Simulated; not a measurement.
**CoGe: a prediction, then the measurements**

These are results of DFT r2SCAN, scalar-relativistic, plane waves, PAW, not measurements.

Plane waves to 500 eV, a k mesh through Γ of 8×8×8 on the computed 8-atom cell and Gaussian smearing (0.10 eV); no spin polarisation.

Relaxed structure, symmetry kept:

```
CELL_PARAMETERS angstrom
4.58004 0.00000 0.00000
0.00000 4.58004 0.00000
0.00000 0.00000 4.58004
ATOMIC_POSITIONS crystal
Co 0.13640 0.13640 0.13640
Co 0.36360 0.86360 0.63640
Co 0.63640 0.36360 0.86360
Co 0.86360 0.63640 0.36360
Ge 0.83959 0.83959 0.83959
Ge 0.66041 0.16041 0.33959
Ge 0.33959 0.66041 0.16041
Ge 0.16041 0.33959 0.66041
```

| Property | Result |
| --- | --- |
| Space group | P2_13 (No. 198) |
| Volume per atom | 12.01 Å³ |
| Formation energy from the elements' standard states (uncorrected) | -0.035 eV/atom |
| Generalised Kohn–Sham band gap | none (metal) |
| Density of states at the Fermi level | 0.45 states/eV per cell |
| Löwdin character within 0.5 eV of the Fermi level | Co 3d 88 %, Ge 4p 8 % |
| Bader charges (e) | Co (4 in the cell) -0.11, Ge (4 in the cell) 0.11 |

A ferromagnetic start lost its moments in a first run, so spin was left out; other magnetic orders weren't tried.

**Measured values to compare with.**

From “Possible quadrupole-order-driven commensurate-incommensurate phase transition in B20 CoGe”, 2022, arxiv:2204.08638, for a powder of CoGe: lattice constant a 4.637 Å.

Against the measured lattice constant a of CoGe, 4.637 Å (powder; quoted in the paper above), the calculated 4.580 Å is off by -1.2 %. 2 values of this kind are on record (4.631 to 4.637 Å); this one was drawn at random. The calculation is for 0 K without zero-point motion.

Time and hardware: 3 timed runs behind this (inputs of 2 to 8 atoms) took 4.8 s to 2.1 min of wall time each, on 1 to 2 threads of Intel Xeon 6975P-C (Granite Rapids), where recorded. Some hosts were shared with other jobs. The program was a development build.
